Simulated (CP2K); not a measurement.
# TaSeS (P3m1) in CP2K: reference runs

How does TaSeS come out in PBEsol? The cell is run as given and disturbed, then over a range of volumes.

All numbers are computed with CP2K 2026.2; they aren't measurements. Logs are shortened: lines on timing, memory, paths and dates and some standing lists are left out, and cuts for length are marked.

### Step 1. Starting point

Symmetry: P3m1, No. 156, trigonal system. The conventional cell has a = 3.433 Å, b = 3.433 Å, c = 6.400 Å, α = 90.00°, β = 90.00°, γ = 120.00°. Ta (site symmetry 3m) is surrounded by 3 S at 2.49 Å and 3 Se at 2.62 Å. Se (site symmetry 3m) has 3 Ta at 2.62 Å as nearest neighbours. S (site symmetry 3m) has 3 Ta at 2.49 Å as nearest neighbours.

The cell comes from a database or a generator and needn't be the stable form of this composition.

### Step 2. Single point, PBEsol

File tases_scf.inp:

```
&GLOBAL
  PROJECT tases_scf
  RUN_TYPE ENERGY_FORCE
  PRINT_LEVEL LOW
&END GLOBAL
&FORCE_EVAL
  METHOD QS
  STRESS_TENSOR ANALYTICAL
  &DFT
    BASIS_SET_FILE_NAME BASIS_MOLOPT_UZH
    POTENTIAL_FILE_NAME POTENTIAL_UZH
    &MGRID
      CUTOFF 450
      REL_CUTOFF 60
      NGRIDS 4
    &END MGRID
    &QS
      METHOD GPW
      EPS_DEFAULT 1.0E-10
    &END QS
    &KPOINTS
      SCHEME MONKHORST-PACK 9 9 4
      GAMMA_CENTERED T
      SYMMETRY T
      SYMMETRY_BACKEND SPGLIB
    &END KPOINTS
    &SCF
      SCF_GUESS ATOMIC
      EPS_SCF 1.0E-6
      MAX_SCF 100
      ADDED_MOS 15
      CHOLESKY OFF
      EPS_EIGVAL 1.0E-7
      &DIAGONALIZATION ON
        ALGORITHM STANDARD
      &END DIAGONALIZATION
      &MIXING ON
        METHOD BROYDEN_MIXING
        ALPHA 0.4
        BETA 1.5
        NBUFFER 8
      &END MIXING
      &SMEAR ON
        METHOD FERMI_DIRAC
        ELECTRONIC_TEMPERATURE [K] 580.226
      &END SMEAR
    &END SCF
    &XC
      &XC_FUNCTIONAL
        &GGA_X_PBE_SOL
        &END GGA_X_PBE_SOL
        &GGA_C_PBE_SOL
        &END GGA_C_PBE_SOL
      &END XC_FUNCTIONAL
    &END XC
    &PRINT
      &KPOINTS ON
      &END KPOINTS
      &MULLIKEN ON
      &END MULLIKEN
      &MO ON
        ENERGIES T
        OCCUPATION_NUMBERS T
        &EACH
          QS_SCF 0
        &END EACH
        ADD_LAST NUMERIC
      &END MO
      &LOWDIN ON
      &END LOWDIN
      &HIRSHFELD ON
        SHAPE_FUNCTION DENSITY
      &END HIRSHFELD
      &E_DENSITY_CUBE ON
        STRIDE 1
      &END E_DENSITY_CUBE
      &V_HARTREE_CUBE ON
        STRIDE 1
      &END V_HARTREE_CUBE
      &ELF_CUBE ON
        STRIDE 1
      &END ELF_CUBE
    &END PRINT
  &END DFT
  &SUBSYS
    &CELL
      A 3.4333277683 0.0000000000 0.0000000000
      B -1.7166638842 2.9733490669 0.0000000000
      C 0.0000000000 0.0000000000 6.3999500000
      PERIODIC XYZ
    &END CELL
    &COORD
      Ta  0.0000000000 0.0000000000 0.0678202702
      Se  1.7166638843 0.9911163555 4.7609740046
      S   -0.0000000002 1.9822327114 1.5711557252
    &END COORD
    &KIND Ta
      BASIS_SET TZVP-MOLOPT-PBE-GTH-q13
      POTENTIAL GTH-PBE-q13
    &END KIND
    &KIND Se
      BASIS_SET TZVP-MOLOPT-PBE-GTH-q6
      POTENTIAL GTH-PBE-q6
    &END KIND
    &KIND S
      BASIS_SET TZVP-MOLOPT-PBE-GTH-q6
      POTENTIAL GTH-PBE-q6
    &END KIND
    &PRINT
      &ATOMIC_COORDINATES ON
      &END ATOMIC_COORDINATES
      &CELL ON
      &END CELL
    &END PRINT
  &END SUBSYS
  &PRINT
    &FORCES ON
    &END FORCES
    &STRESS_TENSOR ON
    &END STRESS_TENSOR
  &END PRINT
&END FORCE_EVAL
```

Potentials or basis: POTENTIAL_UZH Ta GTH-PBE-q13, Se GTH-PBE-q6, S GTH-PBE-q6; TZVP-MOLOPT-PBE-GTH basis.

On the command line:

```sh
OMP_NUM_THREADS=1 cp2k.psmp -i tases_scf.inp -o tases_scf.out
```

tases_scf.out:

```text

 CP2K| version string:                                       CP2K version 2026.2
 CP2K| Input file name                                             tases_scf.inp

 GLOBAL| Force Environment number                                              1
 GLOBAL| Basis set file name                                    BASIS_MOLOPT_UZH
 GLOBAL| Potential file name                                       POTENTIAL_UZH
 GLOBAL| MM Potential file name                                     MM_POTENTIAL
 GLOBAL| Coordinate file name                                      __STD_INPUT__
 GLOBAL| Method name                                                        CP2K
 GLOBAL| Project name                                                  tases_scf
 GLOBAL| Run type                                                   ENERGY_FORCE
 GLOBAL| FFT library                                                       FFTW3
[... 8 lines left out ...]
 GLOBAL| CPU model name                                                  UNKNOWN

 CELL| Volume [angstrom^3]:                                            65.333774
 CELL| Vector a [angstrom]:       3.433     0.000     0.000   |a| =     3.433328
 CELL| Vector b [angstrom]:      -1.717     2.973     0.000   |b| =     3.433328
 CELL| Vector c [angstrom]:       0.000     0.000     6.400   |c| =     6.399950
 CELL| Angle (b,c), alpha [degree]:                                    90.000000
 CELL| Angle (a,c), beta  [degree]:                                    90.000000
 CELL| Angle (a,b), gamma [degree]:                                   120.000000
 CELL| Numerically orthorhombic:                                              NO
 CELL| Periodicity                                                           XYZ

 CELL_REF| Volume [angstrom^3]:                                        65.333774
 CELL_REF| Vector a [angstrom     3.433     0.000     0.000   |a| =     3.433328
 CELL_REF| Vector b [angstrom    -1.717     2.973     0.000   |b| =     3.433328
 CELL_REF| Vector c [angstrom     0.000     0.000     6.400   |c| =     6.399950
 CELL_REF| Angle (b,c), alpha [degree]:                                90.000000
 CELL_REF| Angle (a,c), beta  [degree]:                                90.000000
 CELL_REF| Angle (a,b), gamma [degree]:                               120.000000
 CELL_REF| Numerically orthorhombic:                                          NO
 CELL_REF| Periodicity                                                       XYZ
[... 9 lines left out ...]
 TOTAL NUMBERS AND MAXIMUM NUMBERS

  Total number of            - Atomic kinds:                                   3
                             - Atoms:                                          3
                             - Shell sets:                                     3
                             - Shells:                                        25
                             - Primitive Cartesian functions:                 14
                             - Cartesian basis functions:                     77
                             - Spherical basis functions:                     69

  Maximum angular momentum of- Orbital basis functions:                        3
                             - Local part of the GTH pseudopotential:          2
                             - Non-local part of the GTH pseudopotential:      4

 MODULE QUICKSTEP: ATOMIC COORDINATES IN ANGSTROM

   Atom Kind Element         X             Y             Z       Z(eff)     Mass
      1    1 Ta   73      0.000000      0.000000      0.067820  13.0000 180.9479
      2    2 Se   34      1.716664      0.991116      4.760974   6.0000  78.9600
      3    3 S    16     -0.000000      1.982233      1.571156   6.0000  32.0650

 SCF PARAMETERS         Density guess:                                    ATOMIC
                        --------------------------------------------------------
                        max_scf:                                             100
                        max_scf_history:                                       0
                        max_diis:                                              4
[... 5 lines left out ...]
                        --------------------------------------------------------
                        level_shift [a.u.]:                             0.000000
                        added MOs                                        15    0
                        --------------------------------------------------------
                        Mixing method:                            BROYDEN_MIXING
                                                charge density mixing in g-space
                        --------------------------------------------------------
[... 9 lines left out ...]
 *******************************************************************************
 BRILLOUIN| K-point scheme                                        Monkhorst-Pack
 BRILLOUIN| K-Point grid                                             9    9    4
 BRILLOUIN| Gamma-centered k-point mesh                                     ON
 BRILLOUIN| K-point symmetry accuracy                               0.100000E-05
[... 49 lines left out ...]
 Extrapolation method: initial_guess

 Number of electrons:                                                         25
 Number of occupied orbitals:                                                 13
 Number of molecular orbitals:                                                28

 Number of orbital functions:                                                 69
 Number of independent orbital functions:                                     69

 SCF WAVEFUNCTION OPTIMIZATION

  Step     Update method      Time    Convergence         Total energy    Change
  ------------------------------------------------------------------------------
     1 NoMix/Diag. 0.40E+00    1.9     0.79435518       -78.1745551568 -7.82E+01
     2 Broy./Diag. 0.40E+00    1.9     0.05734525       -78.3193286828 -1.45E-01
     3 Broy./Diag. 0.40E+00    1.9     0.07233400       -78.0368700613  2.82E-01
     4 Broy./Diag. 0.40E+00    1.9     0.04152350       -77.8216097238  2.15E-01
     5 Broy./Diag. 0.40E+00    1.9     0.01647201       -77.8040187262  1.76E-02
     6 Broy./Diag. 0.40E+00    1.9     0.00863913       -77.7679309470  3.61E-02
     7 Broy./Diag. 0.40E+00    1.9     0.00400949       -77.7880690836 -2.01E-02
     8 Broy./Diag. 0.40E+00    1.9     0.00187186       -77.7947661526 -6.70E-03
     9 Broy./Diag. 0.40E+00    1.9     0.00046347       -77.8013207900 -6.55E-03
    10 Broy./Diag. 0.40E+00    1.9     0.00015645       -77.8011154189  2.05E-04
    11 Broy./Diag. 0.40E+00    1.9     0.00003270       -77.8008943092  2.21E-04
    12 Broy./Diag. 0.40E+00    1.9     0.00006687       -77.8006249390  2.69E-04
    13 Broy./Diag. 0.40E+00    1.9     0.00000732       -77.8006151141  9.82E-06
    14 Broy./Diag. 0.40E+00    1.9     0.00000765       -77.8006280219 -1.29E-05
    15 Broy./Diag. 0.40E+00    1.9     0.00000251       -77.8006422726 -1.43E-05
    16 Broy./Diag. 0.40E+00    1.9     0.00000091       -77.8006495476 -7.28E-06

  *** SCF run converged in    16 steps ***

  Electronic density on regular grids:        -25.0000000000        0.0000000000
  Core density on regular grids:               24.9999999968       -0.0000000032
  Total charge density on r-space grids:       -0.0000000032
  Total charge density g-space grids:          -0.0000000032

  Overlap energy of the core charge distribution:               0.00000000269632
  Self energy of the core charge distribution:               -130.70481730631383
  Core Hamiltonian energy:                                     28.22860359224791
  Hartree energy:                                              35.71026843821527
  Exchange-correlation energy:                                -11.03415013157320
  Electronic entropic energy:                                  -0.00055414281980
  Fermi energy:                                                 0.25188670740368

  Total energy:                                               -77.80064954761886
  Total energy (extrapolated to T->0):                        -77.80037247620896

 MO| EIGENVALUES AND OCCUPATION NUMBERS FOR K POINT 1
 MO|
 MO|  Index      Eigenvalue [a.u.]        Eigenvalue [eV]             Occupation
 MO|      1              -2.262067             -61.553983               2.000000
 MO|      2              -1.049124             -28.548126               2.000000
 MO|      3              -1.043761             -28.402186               2.000000
 MO|      4              -1.039389             -28.283215               2.000000
 MO|      5              -0.227808              -6.198971               2.000000
 MO|      6              -0.210858              -5.737744               2.000000
[... 462 lines left out ...]
 MO|     27               0.839097              22.832992               0.000000
 MO|     28               0.883133              24.031280               0.000000
 MO| Sum:                                                              25.996696
 MO| E(Fermi):            0.251887 a.u.          6.854186 eV

 [... the levels of further k-points ...]

 The electron density is written in Cube    file format to the file:

 tases_scf-ELECTRON_DENSITY-1_0.cube

 !-----------------------------------------------------------------------------!
                     Mulliken Population Analysis

 #  Atom  Element  Kind  Atomic population                           Net charge
       1     Ta       1         13.090448                             -0.090448
       2     Se       2          5.844363                              0.155637
       3     S        3          6.065189                             -0.065189
 # Total charge                             25.000000                  0.000000

 !-----------------------------------------------------------------------------!

 !-----------------------------------------------------------------------------!
                           Hirshfeld Charges

  #Atom  Element  Kind  Ref Charge     Population                    Net charge
      1       Ta     1      13.000         12.820                         0.180
      2       Se     2       6.000          6.059                        -0.059
      3       S      3       6.000          6.121                        -0.121

  Total Charge                                                            0.000
 !-----------------------------------------------------------------------------!

 LOWDIN POPULATION ANALYSIS

 #  Atom  Element  Kind  Atomic population                           Net charge
       1     Ta       1         14.264535                             -1.264535
       2     Se       2          5.307765                              0.692235
       3     S        3          5.427700                              0.572300
 # Total charge                             25.000000                  0.000000

               ----- ELF is computed on the real space grid -----

 ELF is written in Cube    file format to the file:

 tases_scf-ELF_S1-1_0.cube

 ENERGY| Total FORCE_EVAL ( QS ) energy [hartree]            -77.800647381526957

 FORCES| Atomic forces [hartree/bohr]
 FORCES|   Atom     x               y               z               |f|
 FORCES|      1 -2.07516589E-09  3.89141762E-08  1.93309523E-03   1.93309523E-03
 FORCES|      2  7.77939779E-09 -4.43835558E-08  5.45051228E-03   5.45051228E-03
 FORCES|      3  1.55240330E-09  1.27789059E-09 -7.39478433E-03   7.39478433E-03
 FORCES| Sum     7.25663519E-09 -4.19148897E-09 -1.11768138E-05
 FORCES| Total atomic force                                       1.11768169E-05

 STRESS| Analytical stress tensor [bar]
 STRESS|                        x                   y                   z
 STRESS|      x       -3.82001980888E+04   2.86294323729E-02   4.97290767668E-03
 STRESS|      y        2.86294323729E-02  -3.82003438355E+04  -1.62034511178E-01
 STRESS|      z        4.97290767668E-03  -1.62034511178E-01  -3.49195816730E+04
 STRESS| 1/3 Trace                                            -3.71067078658E+04
 STRESS| Determinant                                          -5.09567732498E+13

 STRESS| Eigenvectors and eigenvalues of the analytical stress tensor [bar]
 STRESS|                        1                   2                   3
 STRESS| Eigenvalues  -3.82003492654E+04  -3.82001926670E+04  -3.49195816650E+04
 STRESS|      x          -0.186079584112      0.982534675406      0.000001515414
 STRESS|      y           0.982534674194      0.186079583959     -0.000049389276
 STRESS|      z           0.000048808664      0.000007701389      0.999999998779
```

It took 40 s on 1 thread of Arm Neoverse V2, shared host; peak memory 0.33 GiB.

What came out:

```
Free energy            : -2117.0633 eV
Pressure               : -3.7 GPa
Largest force          : 0.380 eV/Å
Band gap on the k mesh : none (metal or under the smearing width)
Mulliken charges       : Ta -0.09; Se +0.16; S -0.07 e
Hirshfeld charges      : Ta +0.18; Se -0.06; S -0.12 e
```

Forces on the atoms (eV/Å):
```
Ta   0.000  0.000  0.099
Se   0.000  0.000  0.280
S    0.000  0.000 -0.380
```

Levels at points of the mesh, in eV from the Fermi level:
| k point | band 10 | band 11 | band 12 | band 13 | band 14 | band 15 | band 16 | band 17 |
| --- | --- | --- | --- | --- | --- | --- | --- | --- |
| (0.00, 0.00, 0.00) | -1.53 | -0.22 | -0.22 | 0.02 | 0.22 | 0.22 | 3.85 | 3.85 |
| (0.00, 0.00, 0.50) | -3.43 | -0.31 | -0.31 | 0.20 | 0.20 | 0.82 | 4.12 | 4.12 |

Caveat: Mulliken charges move with the basis; the potentials were made for another functional, which shifts forces and pressure; this functional lacks dispersion, which binds the layers, so the pressure and a relaxed spacing across them are unreliable; the basis of atomic orbitals isn't converged, which shifts pressures, moduli and gaps. The run has no spin-orbit coupling, so splittings on Ta are missing.

### Step 3. Single point, PBEsol, 21.78 Å³/atom

File tases_eos.inp:

```
&GLOBAL
  PROJECT tases_eos
  RUN_TYPE ENERGY_FORCE
  PRINT_LEVEL LOW
&END GLOBAL
&FORCE_EVAL
  METHOD QS
  STRESS_TENSOR ANALYTICAL
  &DFT
    BASIS_SET_FILE_NAME BASIS_MOLOPT_UZH
    POTENTIAL_FILE_NAME POTENTIAL_UZH
    &MGRID
      CUTOFF 450
      REL_CUTOFF 60
      NGRIDS 4
    &END MGRID
    &QS
      METHOD GPW
      EPS_DEFAULT 1.0E-10
    &END QS
    &KPOINTS
      SCHEME MONKHORST-PACK 9 9 4
      GAMMA_CENTERED T
      SYMMETRY T
      SYMMETRY_BACKEND SPGLIB
    &END KPOINTS
    &SCF
      SCF_GUESS ATOMIC
      EPS_SCF 1.0E-6
      MAX_SCF 100
      ADDED_MOS 15
      CHOLESKY OFF
      EPS_EIGVAL 1.0E-7
      &DIAGONALIZATION ON
        ALGORITHM STANDARD
      &END DIAGONALIZATION
      &MIXING ON
        METHOD BROYDEN_MIXING
        ALPHA 0.4
        BETA 1.5
        NBUFFER 8
      &END MIXING
      &SMEAR ON
        METHOD FERMI_DIRAC
        ELECTRONIC_TEMPERATURE 580.23
      &END SMEAR
    &END SCF
    &XC
      &XC_FUNCTIONAL
        &GGA_X_PBE_SOL
        &END GGA_X_PBE_SOL
        &GGA_C_PBE_SOL
        &END GGA_C_PBE_SOL
      &END XC_FUNCTIONAL
    &END XC
    &PRINT
      &KPOINTS ON
      &END KPOINTS
      &MULLIKEN ON
      &END MULLIKEN
      &MO ON
        ENERGIES T
        OCCUPATION_NUMBERS T
        &EACH
          QS_SCF 0
        &END EACH
        ADD_LAST NUMERIC
      &END MO
    &END PRINT
  &END DFT
  &SUBSYS
    &CELL
      A 3.4333277683 0.0000000000 0.0000000000
      B -1.7166638842 2.9733490669 0.0000000000
      C 0.0000000000 0.0000000000 6.3999500000
      PERIODIC XYZ
    &END CELL
    &COORD
      Ta  0.0000000000 0.0000000000 0.0678202702
      Se  1.7166638843 0.9911163555 4.7609740046
      S   -0.0000000002 1.9822327114 1.5711557252
    &END COORD
    &KIND Ta
      BASIS_SET TZVP-MOLOPT-PBE-GTH-q13
      POTENTIAL GTH-PBE-q13
    &END KIND
    &KIND Se
      BASIS_SET TZVP-MOLOPT-PBE-GTH-q6
      POTENTIAL GTH-PBE-q6
    &END KIND
    &KIND S
      BASIS_SET TZVP-MOLOPT-PBE-GTH-q6
      POTENTIAL GTH-PBE-q6
    &END KIND
    &PRINT
      &ATOMIC_COORDINATES ON
      &END ATOMIC_COORDINATES
      &CELL ON
      &END CELL
    &END PRINT
  &END SUBSYS
  &PRINT
    &FORCES ON
    &END FORCES
    &STRESS_TENSOR ON
    &END STRESS_TENSOR
  &END PRINT
&END FORCE_EVAL
```

Potentials or basis: POTENTIAL_UZH Ta GTH-PBE-q13, Se GTH-PBE-q6, S GTH-PBE-q6; TZVP-MOLOPT-PBE-GTH basis.

On the command line:

```sh
OMP_NUM_THREADS=1 cp2k.psmp -i tases_eos.inp -o tases_eos.out
```

It took 35 s on 1 thread of Arm Neoverse V2, shared host; peak memory 0.33 GiB.

Results (log left out):

```yaml
Free_energy: -2117.0633 eV
Pressure: -3.7 GPa
Largest_force: 0.380 eV/Å
Band_gap_on_the_k_mesh: none (metal or under the smearing width)
Mulliken_charges: Ta -0.09; Se +0.16; S -0.07 e
```

Caveat: Mulliken charges move with the basis; the potentials were made for another functional, which shifts forces and pressure; this functional lacks dispersion, which binds the layers, so the pressure and a relaxed spacing across them are unreliable; the basis of atomic orbitals isn't converged, which shifts pressures, moduli and gaps.

(Part 1 of 3 ends here.)
